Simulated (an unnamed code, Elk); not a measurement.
## YS: computed DOS

```cif
data_structure
_symmetry_space_group_name_H-M 'P 1'
_symmetry_Int_Tables_number 1
_cell_length_a 3.9068
_cell_length_b 3.9068
_cell_length_c 3.9068
_cell_angle_alpha 60.000
_cell_angle_beta 60.000
_cell_angle_gamma 60.000
_cell_volume 42.16
loop_
_atom_site_label
_atom_site_type_symbol
_atom_site_fract_x
_atom_site_fract_y
_atom_site_fract_z
_atom_site_occupancy
Y1 Y 0.50000 0.50000 0.50000 1
S1 S 0.00000 0.00000 0.00000 1
```

The runs use the primitive cell with vectors (0.000, 2.762, 2.762), (2.762, 0.000, 2.762), (2.762, 2.762, 0.000) Å, to which the k mesh refers.

The conventional cell has a = 5.525 Å, b = 5.525 Å, c = 5.525 Å, α = 90.00°, β = 90.00°, γ = 90.00°. Y (atom 1) is surrounded by 6 S at 2.76 Å. S (atom 2) has 6 Y at 2.76 Å as nearest neighbours.

Structure from Materials Project entry mp-1534 (possibly hypothetical), not relaxed further.

Spin polarisation is left out, and whether a magnetic state lies lower isn't shown here.

These are results of Elk 11.2.3 with local patches, DFT, PBE, all-electron APW+lo, Dirac cores, scalar-relativistic bands, not measurements.

The runs use a Γ-centred 9×9×9 k mesh, Fermi–Dirac smearing of 0.0272 eV, R·Kmax = 8 on the mean sphere radius, lmax = 10, no spin polarisation; Elk's stock basis has no local orbital for empty d or f shells, so empty levels can lie too high; the unnamed code's LAPW agrees with Elk's plain run of this crystal in finding no gap (where the two part, Elk's levels and gaps are left out).

States per eV and cell, averaged over 0.6 eV, from -5.5 to 3.5 eV, with energies (bin centres) from the Fermi level; empty bins are left out. The partial columns, the largest 5 alone, are parts inside the muffin-tin spheres by angular momentum, or the part between the spheres (interstitial), summed over atoms of an element.

```
E (eV)  total  interstitial   Y d   S p   S d   Y p
  -5.3   2.87          1.06  0.26  1.44  0.00  0.08
  -4.8   3.35          1.18  0.28  1.77  0.01  0.09
  -4.2   1.06          0.35  0.06  0.60  0.00  0.03
  -3.6   0.10          0.03  0.00  0.06  0.00  0.00
  -2.4   0.00          0.00  0.00  0.00  0.00  0.00
  -1.9   0.12          0.07  0.04  0.01  0.01  0.00
  -1.3   0.34          0.17  0.12  0.02  0.02  0.00
  -0.7   0.56          0.28  0.21  0.04  0.03  0.00
  -0.1   0.93          0.44  0.36  0.07  0.04  0.00
   0.5   1.16          0.53  0.46  0.08  0.05  0.01
   1.0   1.10          0.47  0.49  0.05  0.05  0.01
   1.6   1.63          0.59  0.82  0.08  0.07  0.01
   2.2   2.80          0.92  1.51  0.16  0.10  0.02
   2.8   2.96          0.88  1.68  0.15  0.09  0.02
   3.3   3.19          0.95  1.72  0.19  0.09  0.05
```

Which of the resolved shells contributes most within 0.3 eV of the Fermi level?

Y d, with 39 % of all states there; S p follows with 8 %.

Wall-clock times with 2 atoms in the input: unnamed code, 10 s on one thread (processor not recorded). Some hosts were shared, so the times are rough. The unnamed code was a development build.
